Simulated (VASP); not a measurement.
BaMoO3, 5 atoms in the cell. It takes space group Pm-3m (No. 221, cubic). Conventional cell: a = 4.048 Å, b = 4.048 Å, c = 4.048 Å, α = 90.00°, β = 90.00°, γ = 90.00°. Around Ba (site symmetry m-3m) lie 12 O at 2.86 Å. Mo (site symmetry m-3m) has 6 O at 2.02 Å as nearest neighbours. Around O (site symmetry 4/mmm) lie 2 Mo at 2.02 Å. The cell comes from a database or a generator and needn't be the stable form of this composition.

```yaml
Program: VASP 6.6.1
Task: single point
Functional: PBE
Potentials_or_basis: VASP PAW PBE potentials, release 64 (Ba_sv, Mo_sv, O)
Cutoff: 520 eV
k_mesh: 7 × 7 × 7
Occupations: fermi-dirac, width 0.05 eV
Spin: no spin polarisation
Further_INCAR_settings: ALGO = Normal; EDIFF = 1e-07; NBANDS = 29
```

Potentials or basis: VASP PAW PBE potentials, release 64 (Ba_sv, Mo_sv, O).

Launch:

```sh
$ cat potpaw_PBE.64/Ba_sv/POTCAR potpaw_PBE.64/Mo_sv/POTCAR potpaw_PBE.64/O/POTCAR > POTCAR
$ mpirun -np 1 vasp_std > vasp.out
```

Hardware: 1 thread of AMD EPYC 7R13 Processor (Zen 3), with other jobs on the host.

Task: Estimate the wall time of this run.

Result: It took 31 s on 1 thread of AMD EPYC 7R13 Processor (Zen 3), on a shared host, peak memory 0.16 GiB. Counts: scf iterations 15, k points 20.
